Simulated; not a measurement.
A run of the program:

The input input.yaml:

```yaml
crystal:
  lattice:
    - [0.0, 2.75, 2.75]
    - [2.75, 0.0, 2.75]
    - [2.75, 2.75, 0.0]
  atoms:
    - { symbol: Ba, position: [0.0, 0.0, 0.0] }
    - { symbol: O, position: [0.5, 0.5, 0.5] }
hamiltonian:
  xc: r2scan0
  pseudopotentials: { kind: paw }
kpoints:
  mp_grid: { grid: [4, 4, 4] }
  band_path:
    path:
      - [[0.0, 0.0, 0.0], [0.5, 0.0, 0.5], [0.5, 0.25, 0.75], [0.375, 0.375, 0.75], [0.0, 0.0, 0.0], [0.5, 0.5, 0.5], [0.625, 0.25, 0.625], [0.5, 0.25, 0.75], [0.5, 0.5, 0.5], [0.375, 0.375, 0.75]]
      - [[0.625, 0.25, 0.625], [0.5, 0.0, 0.5]]
    npoints: 4
scf:
  occupations: { method: fermi_dirac, width: 0.05 }
  n_extra_bands: 6
output:
  forces: true
  stress: true
  eigenvalues: true
  fatbands: false
  write_density: true
  write_potential: true
  elf: true
  volumetric_format: npy
```

Potentials or basis: built-in PAW.

Command:

```sh
$ dft run input.yaml --threads 2 --pin off --max-ram 5632MiB --backend cpu --events-out ev --progress --plain --runs-dir out
```

Hardware: 2 threads of Arm Neoverse V2 (shared host).

**Question.** Estimate the wall time of this run.

**Answer.** Wall time 77 s on 2 threads of Arm Neoverse V2, on a shared host, peak memory 0.74 GiB. Counts: scf iterations 13, plane waves 1067, k points 8, bands 14.
